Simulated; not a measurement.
A run of the program is set up as follows.

Contents of input.yaml:

```yaml
crystal:
  lattice:
    - [0.0, 2.9, 2.9]
    - [2.9, 0.0, 2.9]
    - [2.9, 2.9, 0.0]
  atoms:
    - { symbol: Sn, position: [0.507172, 0.502909, 0.499691] }
    - { symbol: S, position: [-0.003728, 0.011865, -0.000681] }
hamiltonian:
  xc: pbe
  pseudopotentials: { kind: paw }
kpoints:
  mp_grid: { grid: [8, 8, 8] }
scf:
  occupations: { method: fermi_dirac, width: 0.05 }
output:
  forces: true
  stress: true
  eigenvalues: true
```

Potentials or basis: built-in PAW.

Command:

```bash
$ dft run input.yaml --threads 1 --pin off --max-ram 2560MiB --backend cpu --events-out ev --progress --plain --runs-dir out
```

(1) What does it give for the pressure?

(2) Predict the band gap on the k mesh.

(3) Estimate the largest force.

Answers

(1) 1.3 GPa.

(2) 0.63 eV, direct.

(3) 0.003 eV/Å.

Caveat: spin-orbit coupling is left out, which moves the levels of the heavy elements.

A run of the PBE single point behind this (2 atoms in its input) took 13 s (wall time) on one thread of Intel Xeon at 2.3 GHz, with a peak memory of 0.5 GiB. The host was shared, so the time is rough. The program was a development build.
